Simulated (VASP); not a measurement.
Set up this calculation in VASP 6.6.1, as the native input.

```
Task                   : relaxation of shape and atoms at fixed volume
Functional             : LDA
Potentials or basis    : VASP PAW LDA potentials, release 64 (Te, Pd)
Cutoff                 : 600 eV
k mesh                 : 12 × 12 × 7
Occupations            : methfessel-paxton, width 0.1 eV
Spin                   : no spin polarisation
Further INCAR settings : ALGO = Normal; EDIFF = 1e-07; IBRION = 2; EDIFFG = -0.01; NSW = 40; ISIF = 4
```

The structure of Te2Pd (Merenskyite) lies in POSCAR:

```
Te2Pd                                   
1.0
    4.0914083148      0.0000000000     -0.0000000000
   -2.0457041574      3.5432635379      0.0000000000
   -0.0000000000     -0.0000000000      5.1274366578
  Te              Pd            
     2     1
Direct
     0.3333333332999970    0.6666666667000030    0.2676828996210887
     0.6666666667000030    0.3333333332999970    0.7323171003789113
     0.0000000000000000    0.0000000000000000    0.0000000000000000
```

The cell isn't the ideal one: a relaxed cell with its volume scaled by 1.06.

These files were run (other wordings do the same):

INCAR

```
SYSTEM = Te2Pd
PREC = Accurate ; ENCUT = 600
EDIFF = 1E-7 ; ISMEAR = 1
SIGMA = 0.1 ; LREAL = .FALSE.
LASPH = .TRUE. ; NELM = 80
ALGO = Normal ; ISIF = 4
LWAVE = .FALSE. ; LCHARG = .FALSE.
IBRION = 2 ; NSW = 40
EDIFFG = -0.01
```

KPOINTS

```
regular mesh
0
G
  12 12 7
  0 0 0
```

Potentials or basis: VASP PAW LDA potentials, release 64 (Te, Pd).

Run with:

```sh
$ cat potpaw_LDA.64/Te/POTCAR potpaw_LDA.64/Pd/POTCAR > POTCAR
$ mpirun -np 1 vasp_std > vasp.out
```

It gave:

| Property | Result |
| --- | --- |
| Energy gained by relaxing | 7.4 meV/atom |
| Ionic steps | 5 |
| Pressure after relaxing | -3.5 GPa |
| Largest force after relaxing | 0.004 eV/Å |
| Band gap on the k mesh | none (metal or under the smearing width) |

It took 3.3 min on 1 thread of Intel(R) Xeon(R) 6975P-C (Granite Rapids), with other jobs on the host, peak memory 0.31 GiB.
